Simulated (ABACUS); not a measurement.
NbRh under changes of volume

One of the cells (15.383 Å³/atom); the others are scaled copies at fixed shape and fractional positions:

```
Rh Nb
1.0
     2.84200    0.00000    0.00000
     0.00000    2.84200    0.00000
     0.00000    0.00000    3.80900
Rh Nb
1 1
Direct
  0.50000 0.50000 0.50000
  0.00000 0.00000 0.00000
```

| Quantity | Value |
| --- | --- |
| Program | ABACUS 3.10.1 |
| Functional | PBE |
| Potentials or basis | PseudoDojo NC SR 0.4.1 PBE standard |
| Cutoff | 1211 eV |
| Density cutoff | 4844 eV |
| Basis | plane waves |
| k mesh | 9 × 9 × 7 |
| Occupations | fermi-dirac, width 0.05 eV |
| Spin | no spin polarisation |

```tsv
volume (Å³/atom)	energy over the lowest point (meV/atom)	pressure (GPa)
14.460	103.54	25.5
14.767	60.99	18.9
15.075	?	?
15.383	10.90	7.6
15.690	1.05	2.8
15.998	0.00	-1.6
16.306	6.85	-5.5
```

Problem. What does the run at 15.075 Å³/atom give?

Solution. Energy over the lowest point 30.52 meV/atom; pressure 12.9 GPa.

Worked out: A Birch-Murnaghan fit of order 3 (a polynomial in V^(-2/3)) to the other rows has its minimum at 15.88 Å³/atom with B0 = V·E''(V) = 220 GPa and B' = 4.5 at fixed shape and positions, which overstates the stiffness. It gives 30.48 meV/atom at 15.075 Å³/atom, against the run's 30.52, and -dE/dV = 12.9 GPa, against 12.9.

Energies are extrapolated to zero smearing.

Timing: 7 timed runs behind this (PBE equation of state; inputs of 2 atoms) took 13 to 24 s of wall time each (median 22 s), on 4 MPI ranks of AMD EPYC 7R43 (Zen 3). Launch command: `OMP_NUM_THREADS=1 mpirun -np 4 abacus > log`. The hosts were shared with other jobs, which can slow a run.
